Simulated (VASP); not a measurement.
The system is Al2O3.

```
CELL_PARAMETERS angstrom
2.39880 1.38495 4.46271
-2.39880 1.38495 4.46271
0.00000 -2.76990 4.46271
ATOMIC_POSITIONS crystal
Al 0.69320 0.69320 0.69320
Al 0.30680 0.30680 0.30680
Al 0.50000 0.50000 0.50000
Al 0.00000 0.00000 0.00000
O 0.10797 0.39604 0.72036
O 0.27964 0.89203 0.60396
O 0.60396 0.27964 0.89203
O 0.39604 0.72036 0.10797
O 0.72036 0.10797 0.39604
O 0.89203 0.60396 0.27964
```

Measurements of this composition are mostly on another form, of space group No. 167.

Base run:

| Property | Result |
| --- | --- |
| Program | VASP 6.6.1 |
| Functional | PBE |
| Potentials or basis | VASP PAW PBE potentials, release 64 (Al, O) |
| Cutoff | 520 eV |
| k mesh | 5 × 5 × 5 |
| Occupations | fermi-dirac, width 0.05 eV |
| Spin | no spin polarisation |

Its results: band gap on the k mesh 6.07 eV, indirect (least direct gap 6.09 eV).

**Question.** After a change of settings the same cell gave: band gap on the k mesh 6.30 eV, indirect (least direct gap 6.32 eV). Which change was it?
A. functional from PBE to SCAN
B. functional from PBE to PW91
C. functional from PBE to BLYP
D. functional from PBE to r2SCAN

**Answer.** C.

Cost: 11 timed runs behind this (inputs of 10 atoms) needed 2.9 to 14 min of wall time each (median 4.5 min), on one MPI rank of Intel Xeon Platinum 8375C (Ice Lake). Of these: PBE band structure, 3.7 min; r2SCAN band structure, 14 min. Each time covers all that its run computed. The hosts were shared with other jobs, which can slow a run.
